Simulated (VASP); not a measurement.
## TaSiAs in VASP: the effect of target pressure

Crystal: TaSiAs.

```
Ta As Si
1.0
     3.49900    0.00000    0.00000
     0.00000    3.49900    0.00000
     0.00000    0.00000    7.85700
Ta As Si
2 2 2
Direct
  0.00000 0.50000 0.74400
  0.50000 0.00000 0.25600
  0.00000 0.50000 0.39100
  0.50000 0.00000 0.60900
  0.50000 0.50000 0.00000
  0.00000 0.00000 0.00000
```

Alike in all runs:

| Property | Result |
| --- | --- |
| Program | VASP 6.6.1 |
| Task | relaxation of cell and atoms |
| Functional | PBEsol |
| Potentials or basis | VASP PAW PBE potentials, release 64 (Ta_pv, As, Si) |
| Cutoff | 600 eV |
| k mesh | 6 × 6 × 3 |
| Occupations | fermi-dirac, width 0.05 eV |
| Spin | no spin polarisation |

Each run relaxes the cell or the atoms first.

| target pressure | target pressure | relaxed volume (Å³/atom) |
| --- | --- | --- |
| 0 GPa | - | 15.85 |
| 2 GPa | 2 GPa | 15.67 |
| 5 GPa | 5 GPa | 15.42 |
| 10 GPa | 10 GPa | ? |
| 20 GPa | 20 GPa | 14.44 |
| 30 GPa | 30 GPa | 13.93 |

**Question.** What does the run with target pressure 10 GPa give?

**Answer.** Relaxed volume 15.06 Å³/atom.

Worked out: In Murnaghan's law V^(-B') rises as a straight line in P. The other rows fit best with B' = 4.3, V0 = 15.85 Å³/atom and B0 = 174 GPa, which gives 15.06 Å³/atom at 10 GPa, against the run's 15.06.

Caveats: the PAW data sets were made with another functional, which shifts forces and pressure a little; the cell is relaxed towards a set pressure, so the enthalpy falls and the energy may rise (some runs).

Timing: 6 timed runs behind this (PBEsol cell relaxation; inputs of 6 atoms) took 1.8 to 3.4 min of wall time each (median 2.6 min), on one MPI rank of Intel Xeon 6975P-C (Granite Rapids). Launch command: `mpirun -np 1 vasp_std > vasp.out`. The hosts were shared with other jobs, which can slow a run.
